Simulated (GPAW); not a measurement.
# TaS2 (P6_3/mmc) in GPAW: settings compared, part 2 of 2

GPAW 26.7.0.

## (4) Band structure, C09-vdW, spin-orbit coupling, no magnetisation

File run.py:

```python
import numpy as np
from ase.dft.bandgap import bandgap
from ase.io import read, write
from gpaw import GPAW, PW
from gpaw.spinorbit import soc_eigenstates

atoms = read('TaS2.cif')

calc = GPAW(mode=PW(600),
            xc={'name': 'C09-vdW', 'backend': 'libvdwxc'},
            kpts={'size': (6, 6, 2), 'gamma': True},
            occupations={'name': 'fermi-dirac', 'width': 0.05},
            nbands=45,
            convergence={'density': 1e-05, 'energy': 1e-05},
            maxiter=150,
            txt='gpaw.txt')
atoms.calc = calc
energy = atoms.get_potential_energy()
forces = atoms.get_forces()
calc.write('gs.gpw')
write('result.traj', atoms)
print(f'Energy: {energy:.6f} eV')
print('Forces (eV/A):')
print(forces.round(4))
print('Fermi level:', round(calc.get_fermi_level(), 4), 'eV')
print(f'Gap: {bandgap(calc)[0]:.4f} eV, direct: {bandgap(calc, direct=True)[0]:.4f} eV')

path = atoms.cell.bandpath('GMKGALHA,LM,KH', npoints=60, eps=1e-4)
bs_calc = calc.fixed_density(kpts=path, symmetry='off', nbands=70,
                             convergence={'bands': 'CBM+6.0', 'eigenstates': 1e-6}, txt='bands.txt')
bs = bs_calc.band_structure()
bs.write('bs.json')
print(f'Gap on the path: {bandgap(bs_calc)[0]:.4f} eV')

soc = soc_eigenstates(bs_calc, theta=90, phi=45)
np.savetxt('soc_bands.dat', soc.eigenvalues(), fmt='%.4f')
mesh = soc_eigenstates('gs.gpw', theta=90, phi=45)
np.savetxt('soc_mesh.dat', mesh.eigenvalues(), fmt='%.4f')
print('Fermi level with spin-orbit coupling:', round(mesh.fermi_level, 4), 'eV')
```

File TaS2.cif:

```cif
data_TaS2
_cell_length_a 3.33852022
_cell_length_b 3.33852022
_cell_length_c 12.55107349
_cell_angle_alpha 90.00000000
_cell_angle_beta 90.00000000
_cell_angle_gamma 120.00000000
_space_group_name_H-M_alt 'P1'
_space_group_name_Hall 'P 1'
_space_group_IT_number 1
loop_
_space_group_symop_operation_xyz
'x,y,z'
loop_
_atom_site_label
_atom_site_type_symbol
_atom_site_symmetry_multiplicity
_atom_site_Wyckoff_symbol
_atom_site_fract_x
_atom_site_fract_y
_atom_site_fract_z
_atom_site_occupancy
Ta1 Ta 1 a 0.0000000000 0.0000000000 0.7500000000 1
Ta2 Ta 1 a 0.0000000000 0.0000000000 0.2500000000 1
S1 S 1 a 0.3333333333 0.6666666667 0.3734672200 1
S2 S 1 a 0.6666666667 0.3333333333 0.8734672200 1
S3 S 1 a 0.6666666667 0.3333333333 0.6265327800 1
S4 S 1 a 0.3333333333 0.6666666667 0.1265327800 1
```

Potentials or basis: GPAW PAW data sets (gpaw-data 1.2.1), pw.

The run is started by

```sh
OMP_NUM_THREADS=1 python run.py
```

gpaw.txt:

```text
__  _  _
 | _ |_)|_||  |
 |__||  | ||/\| - 26.7.0

Input parameters:
  mode=PW(ecut=600.0),
  convergence={'density': 1e-05, 'energy': 1e-05},
  kpts=MonkhorstPack(size=(6, 6, 2), gamma=True),
  maxiter=150,
  nbands=45,
  occupations=Occupations(name='fermi-dirac', width=0.05),
  xc=XC(name='C09-vdW', backend='libvdwxc')

Diagonalizing LCAO Hamiltonian
Converting LCAO to pw mode

            S

       Ta
            S

         S

       Ta
         S

Atoms  # Å, Bohr magnetons
|   | symbol |         x |        y |         z |    initial magnetic moments |
|---|--------|-----------|----------|-----------|-----------------------------|
| 0 |     Ta |  0.000000 | 0.000000 |  9.413305 | ( 0.0000,  0.0000,  0.0000) |
| 1 |     Ta |  0.000000 | 0.000000 |  3.137768 | ( 0.0000,  0.0000,  0.0000) |
| 2 |      S | -0.000000 | 1.927496 |  4.687415 | ( 0.0000,  0.0000,  0.0000) |
| 3 |      S |  1.669260 | 0.963748 | 10.962951 | ( 0.0000,  0.0000,  0.0000) |
| 4 |      S |  1.669260 | 0.963748 |  7.863659 | ( 0.0000,  0.0000,  0.0000) |
| 5 |      S | -0.000000 | 1.927496 |  1.588122 | ( 0.0000,  0.0000,  0.0000) |

Unit cell  # Å
| periodic |         x |        y |         z |   lengths |     angles |
|----------|-----------|----------|-----------|-----------|------------|
|      yes |  3.338520 | 0.000000 |  0.000000 |  3.338520 |  90.000000 |
|      yes | -1.669260 | 2.891243 |  0.000000 |  3.338520 |  90.000000 |
|      yes |  0.000000 | 0.000000 | 12.551073 | 12.551073 | 120.000000 |
[... 144 lines left out ...]
  Corresponding non-local functional: vdW-DF
  Local blocksize: 40 x 40 x 144
  PAW datasets: PBE

convergence criteria:
- Maximum integral of absolute [dens]ity change: 1e-05 electrons / valence electron
- Maximum [total energy] change in last 3 cyles: 1e-05 eV / valence electron
- Maximum integral of absolute [eigenst]ate change: 4e-08 eV^2 / valence electron
maximum number of iterations: 150

SCF iterations
|iter     | |      energy | eigst |  dens |
|---------|-|-------------|-------|-------|
|iter:   1| |  194.799774 | +0.37 |       |
|iter:   2| |  194.752440 | -1.31 | -1.13 |
|iter:   3| |  195.196303 | -1.26 | -1.19 |
|iter:   4| |  195.359300 | -2.01 | -1.41 |
|iter:   5| |  195.438595 | -2.20 | -1.70 |
|iter:   6| |  195.380040 | -2.81 | -2.09 |
|iter:   7| |  195.442981 | -3.16 | -1.96 |
|iter:   8| |  195.442924 | -4.60 | -2.86 |
|iter:   9| |  195.442903c| -5.86 | -3.45 |
|iter:  10| |  195.442900c| -7.05 | -4.26 |
|iter:  11| |  195.442901c| -7.74c| -4.83 |
|iter:  12| |  195.442901c| -8.20c| -5.27c|

Converged in 12 steps
Energy contributions relative to reference atoms: (reference = -891775.362392)

Energy contributions:
  Kinetic:          42.090996
  Coulomb:         -46.274174
  Zero:             -0.268903
  External:          0.000000
  Xc:              199.923739
  Entropy:          -0.057514
  Spinorbit:         0.000000
  ----------------------------
  Free energy:     195.414144
  Extrapolated:    195.442901

dipole moment: (-11.976552, -20.743996, -0.000012)  # |e|*Ang

Fermi level: 6.376
Eigenvalues  # (at kpt = [0.000, 0.000, 0.000])
| band index |      eig [eV] | occ [0-2] |
|------------|---------------|-----------|
|          0 |       -61.556 |     2.000 |
|        ... |               |           |
|         16 |         3.895 |     2.000 |
|         17 |         3.895 |     2.000 |
|         18 |         4.022 |     2.000 |
|         19 |         5.027 |     2.000 |
|         20 |         5.027 |     2.000 |
|         21 |         5.048 |     2.000 |
[... 8 lines left out ...]
|         30 |         9.700 |     0.000 |
|         31 |         9.700 |     0.000 |
|        ... |               |           |
|         44 |        18.182 |     0.000 |

No gap
No difference between direct/indirect transitions

Forces  # eV/Ang
|        x |        y |        z |
|----------|----------|----------|
| -0.00000 | -0.00000 | -0.00001 |  # Ta   0
|  0.00000 |  0.00000 |  0.00001 |  # Ta   1
|  0.00000 | -0.00000 |  0.35897 |  # S    2
|  0.00000 |  0.00000 |  0.35899 |  # S    3
| -0.00000 |  0.00000 | -0.35897 |  # S    4
|  0.00000 | -0.00000 | -0.35899 |  # S    5

# Writing to gs.gpw (mode='')
```

stdout:

```text
Energy: 195.442901 eV
Forces (eV/A):
[[-0.    -0.    -0.   ]
 [ 0.     0.     0.   ]
 [ 0.    -0.     0.359]
 [ 0.     0.     0.359]
 [-0.     0.    -0.359]
 [ 0.    -0.    -0.359]]
Fermi level: 6.3764 eV
Gap: 0.0000 eV, direct: 0.0000 eV
Gap on the path: 0.0000 eV
Fermi level with spin-orbit coupling: 6.3672 eV
```

What came out:

```yaml
Free_energy: 195.4141 eV
Largest_force: 0.359 eV/Å
Band_gap_along_the_path: none (metal or under the smearing width)
```

Forces in eV/Å, atoms in the order of the input:
```
Ta   0.000  0.000  0.000
Ta   0.000  0.000  0.000
S    0.000  0.000  0.359
S    0.000  0.000  0.359
S    0.000  0.000 -0.359
S    0.000  0.000 -0.359
```

Levels at the corners of the path, in eV from the Fermi level:
| point | band 44 | band 45 | band 46 | band 47 | band 48 | band 49 | band 50 | band 51 | band 52 | band 53 |
| --- | --- | --- | --- | --- | --- | --- | --- | --- | --- | --- |
| Γ | -1.27 | -1.25 | -1.25 | -0.40 | -0.40 | 0.71 | 0.71 | 1.62 | 1.62 | 3.08 |
| M | -1.35 | -1.26 | -1.26 | -0.95 | -0.95 | -0.34 | -0.34 | -0.08 | -0.07 | 3.40 |
| K | -2.43 | -1.77 | -1.77 | -1.72 | -1.72 | 0.47 | 0.47 | 0.84 | 0.84 | 2.23 |
| Γ | -1.27 | -1.25 | -1.25 | -0.40 | -0.40 | 0.71 | 0.71 | 1.62 | 1.62 | 3.08 |
| A | -1.39 | -1.26 | -1.26 | -1.26 | -1.26 | 1.33 | 1.33 | 1.33 | 1.33 | 3.14 |
| L | -1.57 | -1.25 | -1.25 | -1.25 | -1.25 | -0.16 | -0.15 | -0.15 | -0.15 | 3.40 |
| H | -2.60 | -1.75 | -1.75 | -1.69 | -1.69 | 0.49 | 0.49 | 0.85 | 0.85 | 2.25 |
| A | -1.39 | -1.26 | -1.26 | -1.26 | -1.26 | 1.33 | 1.33 | 1.33 | 1.33 | 3.14 |
| L | -1.57 | -1.25 | -1.25 | -1.25 | -1.25 | -0.16 | -0.15 | -0.15 | -0.15 | 3.40 |
| M | -1.35 | -1.26 | -1.26 | -0.95 | -0.95 | -0.34 | -0.34 | -0.08 | -0.07 | 3.40 |
| K | -2.43 | -1.77 | -1.77 | -1.72 | -1.72 | 0.47 | 0.47 | 0.84 | 0.84 | 2.23 |
| H | -2.60 | -1.75 | -1.75 | -1.69 | -1.69 | 0.49 | 0.49 | 0.85 | 0.85 | 2.25 |

Caveat: the k mesh is coarse (spacing up to 0.36 Å⁻¹), so the values aren't converged; spin-orbit coupling was added after a scalar SCF, so levels and gaps hold it while energy, forces, pressure and moments don't; this program's spin-orbit splittings come out too wide for heavy elements; the PAW data sets were made with another functional, which shifts forces and pressure a little.

## (5) Overview

| task | level | spin | U | band path | band points | spin axis theta (degrees) | spin axis phi (degrees) | soc after scf | largest force (eV/Å) |
| --- | --- | --- | --- | --- | --- | --- | --- | --- | --- |
| equation of state | PBE+U | off | Ta d U = 3.5 eV | - | - | - | - | - | - |
| band structure | BEEF-vdW | SOC, no magnetisation | - | GMKGALHA,LM,KH | 100 | 90 | 0 | second variation | 0.44 |
| band structure | C09-vdW | SOC, no magnetisation | - | GMKGALHA,LM,KH | 60 | 90 | 45 | second variation | 0.36 |

Alike in all rows: potentials or basis GPAW PAW data sets (gpaw-data 1.2.1), pw; cell as given; k mesh 6 × 6 × 2; cutoff (eV) 600; smearing fermi-dirac 0.05 eV; the mesh is coarse, so values aren't converged.

Caveats: all runs use coarse meshes; spin-orbit coupling was added after a scalar SCF, so levels and gaps hold it while energy, forces, pressure and moments don't (some runs); this program's spin-orbit splittings come out too wide for heavy elements (some runs); the PAW data sets were made with another functional, which shifts forces and pressure a little (some runs).

Absolute energies hang on the potentials; compare differences alone.
